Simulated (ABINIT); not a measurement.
Input of an ABINIT 10.8.3 (patched build) run:

The input run.abi:

```
# Pseudopotentials
pp_dirpath "./"
pseudos "La.GGA_PBE-JTH.xml, Sb.GGA_PBE-JTH.xml"

# Structure
acell 3*1.0
rprim
     0.0000000000     6.1321612744     6.1321612744
     6.1321612744     0.0000000000     6.1321612744
     6.1321612744     6.1321612744     0.0000000000
ntypat 2
znucl 57 51
natom 2
typat 1 2
xred
     0.0000000000     0.0000000000     0.0000000000
     0.5000000000     0.5000000000     0.5000000000

# Plane-wave basis
ecut 653.073270 eV
pawecutdg 46.0

# k points
kptopt 1
ngkpt 7 7 7
nshiftk 1
shiftk 0.0 0.0 0.0

# Exchange and correlation
ixc -497498
usekden 1
pawxcdev 0

# Bands and occupations
nband 20
occopt 3
tsmear 0.00183747

# SCF cycle
nstep 100
tolvrs 1.0e-7

# Output
iomode 3
prtwf 0
prtden 0
prteig 0
prtebands 0
```

Potentials or basis: JTH PAW PBE v2.0.

Launch:

```sh
$ mpirun --bind-to none -np 4 abinit run.abi > log 2>&1
```

Predict the band gap on the k mesh.

none (metal or under the smearing width).

Predict the pressure.

2.0 GPa.

Caveat: the PAW data sets were made with another functional, which shifts forces and pressure a little. Spin-orbit coupling is left out, which matters for the levels of La, Sb.

Time and hardware: the r2SCAN single point behind this (2 atoms in its input) took 33 s of wall time on 4 MPI ranks of Intel Xeon 6975P-C (Granite Rapids). The host was shared, so the time is rough.
